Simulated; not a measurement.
# ZnCdS2: shifting one sublattice

This session takes ZnCdS2 and sets out to measure how stiffly every Cd atom is held.

Method: DFT LDA, scalar-relativistic, plane waves, PAW.

### Step 1. The structure to begin with

The structure is trigonal, space group P3m1 (No. 156). Conventional cell: a = 4.011 Å, b = 4.011 Å, c = 6.631 Å, α = 90.00°, β = 90.00°, γ = 120.00°. Around Zn (site symmetry 3m) lie 4 S at 2.35 to 2.42 Å. Around Cd (site symmetry 3m) lie 4 S at 2.52 to 2.56 Å. Around S (site symmetry 3m) lie 3 Zn at 2.42 Å and 1 Cd at 2.56 Å. S (site symmetry 3m) has 1 Zn at 2.35 Å and 3 Cd at 2.52 Å as nearest neighbours.

Structure file:

```
Zn Cd S
1.0
     4.01080    0.00000    0.00000
    -2.00540    3.47346    0.00000
     0.00000    0.00000    6.63060
Zn Cd S
1 1 2
Direct
  0.00000 0.00000 0.99976
  0.33333 0.66667 0.50562
  0.33333 0.66667 0.89201
  0.00000 0.00000 0.35460
```

It goes back to an entry of the Materials Project, which need not be the stable form.

No relaxation comes first: the listed cell is the starting point.

### Step 2. The reference cell

The reference gives a free energy of -13105.8066 eV, pressure -5.51 GPa, largest force 0.071 eV/Å and gap on the mesh 1.05 eV. It was computed beforehand with the settings of the runs below.

### Step 3. Next: shifting one sublattice

Every Cd atom is moved by x along the Cartesian unit vector (0.707, -0.707, 0.000); the cell and all other atoms stay fixed. Forces below are components along that vector, summed over the moved atoms.

### Step 4. Point x = -0.500 Å

Input file input.yaml:

```yaml
crystal:
  lattice:
    - [4.0108016349, 0.0, 0.0]
    - [-2.0054008175, 3.4734561054, 0.0]
    - [0.0, 0.0, 6.630601]
  atoms:
    - { symbol: Zn, position: [0.0, 0.0, 0.999764] }
    - { symbol: Cd, position: [0.2960766303, 0.7684538722, 0.505625] }
    - { symbol: S, position: [0.3333333333, 0.6666666667, 0.892013] }
    - { symbol: S, position: [0.0, 0.0, 0.354598] }
basis:
  ecutwfc: 420
kpoints:
  mp_grid: { grid: [9, 9, 4] }
hamiltonian:
  xc: lda
scf:
  occupations: { method: gaussian, width: 0.05 }
output:
  forces: true
  stress: true
  eigenvalues: true
```

Standard output, shortened:

```text
Warning: RAYON_NUM_THREADS=1 ignored (pool sized by the plan → 1); use --threads N
[...]
Pseudopotentials: kind: paw
Pseudopotential: Zn, paw, valence charge 12, recommended cutoff 420 eV (normal), Zn.paw
Pseudopotential: Cd, paw, valence charge 20, recommended cutoff 420 eV (normal), Cd.paw
Pseudopotential: S, paw, valence charge 6, recommended cutoff 420 eV (normal), S.paw
Functional definition: SPW92
[...]
Crystal: 4 atoms, lattice volume = 92.373 Å³
Basis set: ecut = 420 eV, 1799 PW (Γ)
Bands: 27, of which v1, the nominal top of the filled ones, is band 22 counted from 1 (21 counted from 0)
Symmetry: 1 space group operations
Space group: P1 (ITA 1), of the structure as read, at distance tolerance 4.5e-5 Å
k-points: 163 of 324 (time reversal used)
[...]
SCF iter   1: F=—  HF=-13104.897770 eV  |F-HF|=—  |Δ(HF+E_count)|=         —  Δρ=7.88e-3  dr2=6.11e-2  ethr=1.77e-3  ⟨swp⟩=6.1  Hψ=19069  notcnv=0
[...]
SCF iter   8: F=-13104.878716 eV  HF=-13104.878716 eV  |F-HF|=5.18e-9  |Δ(HF+E_count)|=   9.12e-8  Δρ=3.53e-6  dr2=1.55e-8  ethr=2.27e-10  ⟨swp⟩=4.1  Hψ=15203  notcnv=0
[...]
SCF converged after 8 iterations
Free energy (F): -13104.878716 eV
[...]
E sigma→0 (E₀):  -13104.878716 eV
Fermi energy:    6.353596 eV
[...]
--- Forces (eV/Å), atoms counted from 1 ---
  atom   1  Zn     0.03787876    -0.05572256     0.08341352
  atom   2  Cd     4.39780462    -2.31012473     2.24197859
  atom   3  S     -0.05369539     0.12712185    -0.27177712
  atom   4  S     -4.38200127     2.23873331    -2.05360688
[...]
--- Stress (GPa, compression-positive) ---
        4.339236      -5.604534       6.977397
       -5.604534      -4.415704      -3.199219
        6.977397      -3.199218      -2.896943
  P = ⅓ Tr σ = -0.9911 GPa (-9.911 kbar)
--- Band table (eV; the first three rows and the last of 163) ---
  k-point 0: bands = ["-95.7393", "-56.9775", "-56.8634", "-56.8405", "-7.0945", "-6.3521", "-2.5172", "-2.2137", "-2.1655", "-1.8068", "-1.7748", "-0.5931", "-0.5900", "-0.3007", "-0.2830", "-0.2757", "0.9879", "4.6783", "4.9400", "5.3839", "5.7436", "5.8513", "6.8559", "8.4388", [...]
[...]
```

It took 8.7 s on 1 thread of an x86-64 CPU, shared host; peak memory 0.61 GiB.

### Step 5. At x = 0.375 Å

input.yaml: that of step 4 with these lines changed.

```diff
@@ -7,3 +7,3 @@
     - { symbol: Zn, position: [0.0, 0.0, 0.999764] }
-    - { symbol: Cd, position: [0.2960766303, 0.7684538722, 0.505625] }
+    - { symbol: Cd, position: [0.3612758606, 0.5903262625, 0.505625] }
     - { symbol: S, position: [0.3333333333, 0.6666666667, 0.892013] }
```

Standard output, shortened:

```text
Warning: RAYON_NUM_THREADS=1 ignored (pool sized by the plan → 1); use --threads N
[...]
[... 5 set-up lines as earlier in the session ...]
[...]
Crystal: 4 atoms, lattice volume = 92.373 Å³
Basis set: ecut = 420 eV, 1799 PW (Γ)
Bands: 27, of which v1, the nominal top of the filled ones, is band 22 counted from 1 (21 counted from 0)
[... 2 set-up lines as earlier in the session ...]
k-points: 163 of 324 (time reversal used)
[...]
SCF iter   1: F=—  HF=-13105.557025 eV  |F-HF|=—  |Δ(HF+E_count)|=         —  Δρ=7.84e-3  dr2=5.92e-2  ethr=1.77e-3  ⟨swp⟩=5.8  Hψ=18518  notcnv=0
[...]
SCF iter   8: F=-13105.538427 eV  HF=-13105.538427 eV  |F-HF|=2.13e-9  |Δ(HF+E_count)|=   8.54e-8  Δρ=3.20e-6  dr2=1.16e-8  ethr=2.27e-10  ⟨swp⟩=4.1  Hψ=15263  notcnv=0
[...]
SCF converged after 8 iterations
Free energy (F): -13105.538427 eV
[...]
E sigma→0 (E₀):  -13105.538427 eV
Fermi energy:    6.290342 eV
[...]
--- Forces (eV/Å), atoms counted from 1 ---
  atom   1  Zn    -0.05469642     0.04435287     0.06486357
  atom   2  Cd    -0.42313212     1.46434892     0.58927293
  atom   3  S      0.12267148    -0.08091086    -0.15304885
  atom   4  S      0.35515603    -1.42779221    -0.50107977
[...]
--- Stress (GPa, compression-positive) ---
       -6.054718       1.572258      -0.114498
        1.572257      -1.197818       2.007795
       -0.114498       2.007795      -5.072065
  P = ⅓ Tr σ = -4.1082 GPa (-41.082 kbar)
--- Band table (eV; the first three rows and the last of 163) ---
[... band rows left out ...]
[...]
```

It took 8.6 s on 1 thread of an x86-64 CPU, shared host; peak memory 0.62 GiB.

### Step 6. At x = -0.250 Å

input.yaml: that of step 5 with these lines changed.

```diff
@@ -7,3 +7,3 @@
     - { symbol: Zn, position: [0.0, 0.0, 0.999764] }
-    - { symbol: Cd, position: [0.3612758606, 0.5903262625, 0.505625] }
+    - { symbol: Cd, position: [0.3147049818, 0.7175602694, 0.505625] }
     - { symbol: S, position: [0.3333333333, 0.6666666667, 0.892013] }
```

Standard output, shortened:

```text
[...]
SCF converged after 8 iterations
Free energy (F): -13105.627518 eV
[...]
E sigma→0 (E₀):  -13105.627518 eV
Fermi energy:    6.302501 eV
[...]
--- Forces (eV/Å), atoms counted from 1 ---
  atom   1  Zn     0.02648125    -0.03121461     0.06608245
  atom   2  Cd     1.36181349    -0.90373482     0.38343448
  atom   3  S     -0.03194465     0.05133155    -0.11766038
  atom   4  S     -1.35635431     0.88362045    -0.33185017
[...]
--- Stress (GPa, compression-positive) ---
       -2.658831      -2.020461       2.057339
       -2.020461      -5.845688      -1.221117
        2.057339      -1.221117      -5.216965
  P = ⅓ Tr σ = -4.5738 GPa (-45.738 kbar)
--- Band table (eV; the first three rows and the last of 163) ---
  k-point 0: bands = ["-95.4697", "-56.6343", "-56.6196", "-56.6049", "-6.8815", "-6.2160", "-2.1398", "-1.9270", "-1.8104", "-1.6111", "-1.5965", "-0.5879", "-0.5868", "-0.2925", "-0.2785", "-0.2740", "0.9249", "4.7136", "4.8823", "5.4765", "5.6936", "5.8001", "6.8049", "8.4253", [...]
[...]
```

Run time: 8.6 s. Hardware: 1 thread of an x86-64 CPU, shared host; peak memory 0.61 GiB.

### Step 7. At x = 0.125 Å

input.yaml: that of step 6 with these lines changed.

```diff
@@ -7,3 +7,3 @@
     - { symbol: Zn, position: [0.0, 0.0, 0.999764] }
-    - { symbol: Cd, position: [0.3147049818, 0.7175602694, 0.505625] }
+    - { symbol: Cd, position: [0.3426475091, 0.6412198653, 0.505625] }
     - { symbol: S, position: [0.3333333333, 0.6666666667, 0.892013] }
```

Standard output, shortened:

```text
[...]
SCF converged after 8 iterations
Free energy (F): -13105.773112 eV
[...]
E sigma→0 (E₀):  -13105.773112 eV
Fermi energy:    6.277579 eV
[...]
--- Forces (eV/Å), atoms counted from 1 ---
  atom   1  Zn    -0.01727286     0.01606862     0.06124986
  atom   2  Cd    -0.30951370     0.42060013     0.01634395
  atom   3  S      0.02901562    -0.02409624    -0.07542647
  atom   4  S      0.29777138    -0.41257360    -0.00216450
[...]
--- Stress (GPa, compression-positive) ---
       -5.926078       0.617218      -0.360453
        0.617218      -4.463651       0.563757
       -0.360453       0.563757      -5.603544
  P = ⅓ Tr σ = -5.3311 GPa (-53.311 kbar)
--- Band table (eV; the first three rows and the last of 163) ---
  k-point 0: bands = ["-95.4082", "-56.5632", "-56.5583", "-56.5510", "-6.8500", "-6.1739", "-2.0122", "-1.8995", "-1.7322", "-1.5658", "-1.5525", "-0.5861", "-0.5859", "-0.2909", "-0.2765", "-0.2742", "0.9086", "4.7527", "4.8436", "5.5022", "5.7019", "5.7664", "6.7888", "8.4193", [...]
[...]
```

Wall time 8.6 s (1 thread of an x86-64 CPU, shared host); peak memory 0.58 GiB.

### Step 8. Point x = 0.500 Å

input.yaml: that of step 7 with these lines changed.

```diff
@@ -7,3 +7,3 @@
     - { symbol: Zn, position: [0.0, 0.0, 0.999764] }
-    - { symbol: Cd, position: [0.3426475091, 0.6412198653, 0.505625] }
+    - { symbol: Cd, position: [0.3705900363, 0.5648794611, 0.505625] }
     - { symbol: S, position: [0.3333333333, 0.6666666667, 0.892013] }
```

Standard output, shortened:

```text
Warning: RAYON_NUM_THREADS=1 ignored (pool sized by the plan → 1); use --threads N
[...]
[... 5 set-up lines as earlier in the session ...]
[...]
Crystal: 4 atoms, lattice volume = 92.373 Å³
Basis set: ecut = 420 eV, 1799 PW (Γ)
Bands: 27, of which v1, the nominal top of the filled ones, is band 22 counted from 1 (21 counted from 0)
[... 2 set-up lines as earlier in the session ...]
k-points: 163 of 324 (time reversal used)
[...]
SCF iter   1: F=—  HF=-13105.366960 eV  |F-HF|=—  |Δ(HF+E_count)|=         —  Δρ=7.87e-3  dr2=6.05e-2  ethr=1.77e-3  ⟨swp⟩=5.8  Hψ=18589  notcnv=0
[...]
SCF iter   8: F=-13105.348079 eV  HF=-13105.348079 eV  |F-HF|=2.63e-9  |Δ(HF+E_count)|=   8.29e-8  Δρ=3.10e-6  dr2=1.21e-8  ethr=2.27e-10  ⟨swp⟩=4.1  Hψ=15001  notcnv=0
[...]
SCF converged after 8 iterations
Free energy (F): -13105.348079 eV
[...]
E sigma→0 (E₀):  -13105.348079 eV
Fermi energy:    6.282585 eV
[...]
--- Forces (eV/Å), atoms counted from 1 ---
  atom   1  Zn    -0.07265023     0.05495929     0.06463781
  atom   2  Cd    -0.26009485     2.15707661     1.03290542
  atom   3  S      0.18583970    -0.11553511    -0.20334821
  atom   4  S      0.14690611    -2.09650633    -0.89418559
[...]
--- Stress (GPa, compression-positive) ---
       -5.878956       2.134487       0.427252
        2.134487       0.921283       3.005540
        0.427252       3.005540      -4.598763
  P = ⅓ Tr σ = -3.1855 GPa (-31.855 kbar)
--- Band table (eV; the first three rows and the last of 163) ---
[... band rows left out ...]
[...]
```

It took 8.6 s on 1 thread of an x86-64 CPU, shared host; peak memory 0.59 GiB.

### Step 9. The scan collected

The scan, with free energies counted from the undisturbed cell:

```
 x (Å)  ΔE (meV/cell)  force on the moved atoms (eV/Å)  pressure (GPa)  gap on the mesh (eV)
-0.500          927.9                            4.743            -1.0                  1.00
-0.250          179.1                            1.602            -4.6                  1.00
 0.000            0.0                            0.000            -5.5                  1.05
 0.125           33.5                           -0.516            -5.3                  1.02
 0.375          268.2                           -1.335            -4.1                  1.03
 0.500          458.5                           -1.709            -3.2                  1.05
```

### Step 10. Summary of results

```
                                                        quantity       value
force constant along x, from the points at -0.250, 0 and 0.125 Å  4.89 eV/Å²
```

In words: Near the site the force constant is 4.89 eV/Å²; for the mass of Cd against a rigid frame that is a vibration of about 109 cm⁻¹. The step of 0.25 Å is wide, so anharmonic terms mix in. No sampled point lies below the undisturbed cell. The well is lopsided: x = -0.500 Å costs 928 meV against 459 meV on the other side, and the dearer side brings atoms closer together. The gap on the mesh stays between 1.00 and 1.05 eV.
